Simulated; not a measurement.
Strain and the gap of PdCl2 (Pnnm)

PdCl2 (Pnnm) from a database structure, relaxed with r2SCAN+rVV10. It is orthorhombic, Pnnm (No. 58); a = 3.681 Å, b = 10.843 Å, c = 3.374 Å in the conventional setting, 22.45 Å³ an atom. Pd has 4 Cl at 2.32 Å; Cl has 2 Pd at 2.32 Å.

The axes x, y and z are those of this cell:
```
Pd Cl
1.0
     3.67963    0.00000    0.09738
     0.00000    3.37445    0.00000
    -0.28694    0.00000   10.83875
Pd Cl
2 4
Direct
  0.00000 0.50000 0.00000
  0.50000 0.00000 0.50000
  0.33124 0.50000 0.36545
  0.66876 0.50000 0.63455
  0.16877 0.00000 0.86545
  0.83123 0.00000 0.13455
```

Unstrained: With PBE the valence top lies at Γ and the conduction bottom at Γ–Z (0.52 of the way from Γ), 0.721 eV higher; the smallest vertical gap, at Γ–Z (0.40 of the way from Γ), is 1.190 eV. r2SCAN gives an indirect gap of 0.987 eV, from Γ to Γ–Z (0.52 of the way from Γ); the least direct gap is 1.469 eV at Γ–Z (0.40 of the way from Γ). The HSE06 gap is indirect, 2.329 eV (Γ to Γ–Z (0.52 of the way from Γ)), below the direct gap of 2.804 eV at Γ–Z (0.40 of the way from Γ). Meshes: PBE 8×8×2, r2SCAN 8×8×2, HSE06 4×4×2. Strains are changes of length per length. After each strain the atoms were relaxed again with r2SCAN+rVV10 in this cell and within any symmetry left, so distortions that break it or need a larger cell weren't tested; points keep the names that they have in the unstrained zone. Spin-unpolarised throughout; all numbers are computed.

Changes of the least gap in eV (an overlap counts as a negative gap):
```tsv
strain	volume change (%)	space group	PBE	r2SCAN	HSE06
biaxial -4.21 % in x and y, z held	-8.2	P2/m	-0.041	-0.047	-0.092
uniaxial +4.3 % along x	+4.3	P2/m	+0.053	+0.058	+0.084
isotropic -5.14 % on every length	-14.6	Pnnm	-0.005	-0.014	-0.094
```

Biaxial -4.21 % in x and y, z held. HSE06: the gap goes from 2.329 to 2.237 eV (-0.092 eV); the edges go from Γ → Γ–Z (0.52) to Γ → Γ–Z (0.49). Stress change with PBE, compression positive: xx +2.19, yy +6.22, zz +2.13, xz -0.02 GPa.

Uniaxial +4.3 % along x, other directions held. HSE06: the gap goes from 2.329 to 2.413 eV (+0.084 eV). Stress change with PBE, compression positive: xx -0.83, yy -0.48, zz -0.51 GPa.

Isotropic -5.14 % on every length. HSE06: the gap goes from 2.329 to 2.235 eV (-0.094 eV); the edges go from Γ → Γ–Z (0.52) to Γ → Γ–Z (0.49). Stress change with PBE, compression positive: xx +4.66, yy +10.28, zz +5.67, xz -0.03 GPa.

The runs are scalar-relativistic, without spin-orbit coupling.

Where an edge lies off the special points, it is a point of the mesh or the k point where a search put PBE's edge or least direct gap, reused for the other functionals, whose own edges may lie a little apart.

The meshes of the hybrids are coarse, so their gaps aren't converged to the digits shown.

Wall-clock times with 6 atoms in the input: PBE single point (4 runs), 3.5 to 5.3 s each; r2SCAN single point (4 runs), 11 to 14 s each; HSE06 single point (4 runs), 69 to 88 s each. They ran on 4 threads of Arm Neoverse V1. Launch command: `dft run input.yaml --threads 4 --pin off --max-ram 4608MiB --backend cpu --events-out ev --progress --plain --runs-dir out`. The times give a sense of scale, and aren't a controlled comparison. The hosts were shared, so the times are rough. The program was a development build.
